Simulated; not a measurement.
Calculated with an electronic-structure code: LiRhO2, single run

input.yaml:

```yaml
crystal:
  lattice:
    - [3.048367, 0.0, 0.0]
    - [-1.524183, 2.639966, 0.0]
    - [-1.524183, 0.879989, 4.811443]
  atoms:
    - { symbol: Rh, position: [0.0, 0.0, 0.0] }
    - { symbol: Li, position: [0.5, 0.5, 0.5] }
    - { symbol: O, position: [0.25, 0.75, 0.75] }
    - { symbol: O, position: [0.75, 0.25, 0.25] }
  symmetry: { tolerance: 0.0003 }
kpoints:
  mp_grid: { grid: [7, 7, 7], shift: [0, 0, 0] }
magnetization:
  spin_polarized: false
scf:
  occupations: { method: fermi_dirac }
  mixing: { algorithm: anderson, beta: 0.005, ndim: 1 }
  max_iter: 75
hamiltonian:
  pseudopotentials: { kind: paw }
  xc: pbe
basis:
  ecutwfc: 420
output:
  forces: true
  stress: true
  eigenvalues: true
```

Run with:

```bash
dft run input.yaml --threads 1 --pin off --max-ram 2560MiB --backend cpu --events-out ev --progress --plain --runs-dir out
```

Origin of the cell: a database entry, scaled a little.

The smearing width isn't typed, so it takes its default of 0.1 eV.

Output (shortened):

```
SCF iter   1: F=—  HF=-7742.215257 eV  Δρ=2.05e-3  dr2=4.51e-4
SCF iter   2: F=—  HF=-7742.216931 eV  Δρ=2.00e-3  dr2=3.83e-4
SCF iter   3: F=—  HF=-7742.216929 eV  Δρ=1.99e-3  dr2=3.80e-4
SCF iter   4: F=—  HF=-7742.216925 eV  Δρ=1.98e-3  dr2=3.75e-4
[… 28 lines left out …]
SCF iter  33: F=—  HF=-7742.216819 eV  Δρ=2.43e-4  dr2=2.84e-5
SCF iter  34: F=—  HF=-7742.216813 eV  Δρ=8.59e-5  dr2=2.00e-6
SCF iter  35: F=-7742.216812 eV  HF=-7742.216812 eV  Δρ=3.47e-6  dr2=4.00e-9
SCF iter  36: F=-7742.216812 eV  HF=-7742.216812 eV  Δρ=3.47e-6  dr2=3.99e-9
SCF 1 converged in 36 iterations: F = -7742.216812 eV  dr2 = 3.99e-9
SCF converged after 36 iterations
Free energy (F): -7742.216812 eV
Harris-Foulkes:  -7742.216812 eV  (|F-HF|=3.24e-9)
Internal energy: -7742.215510 eV  (E = F + TS)
E sigma→0 (E₀):  -7742.216161 eV
Entropy (-TS):   -0.001302 eV (-0.325 meV/atom)
[… 16 lines left out …]
--- Forces (eV/Å), atoms counted from 1 ---
  atom   1  Rh     0.000000     0.000000     0.000000
  atom   2  Li     0.000000     0.000000     0.000000
  atom   3  O      0.000000     0.000000     1.450772
  atom   4  O     -0.000000    -0.000000    -1.450772
  max |Σ_I F_I| component: 1.85e-17 eV/Å
--- Stress (GPa, compression-positive) ---
       -5.618911      -0.000000      -0.000000
       -0.000000      -5.618911      -0.000000
       -0.000000      -0.000000      -9.465815
  P = ⅓ Tr σ = -6.9012 GPa (-69.012 kbar)
```

**Question.** What is wrong with this input?

**Answer.** It holds mixing far too weak: `scf.mixing` typed as { algorithm: anderson, beta: 0.005, ndim: 1 }. The calculation finished and met its thresholds. It reached the result of a sound input all the same, in 36 SCF iterations against 6.

The run took 9.7 s on 1 thread of Arm Neoverse V2, on a shared host, peak memory 0.37 GiB, from the program's own first density.
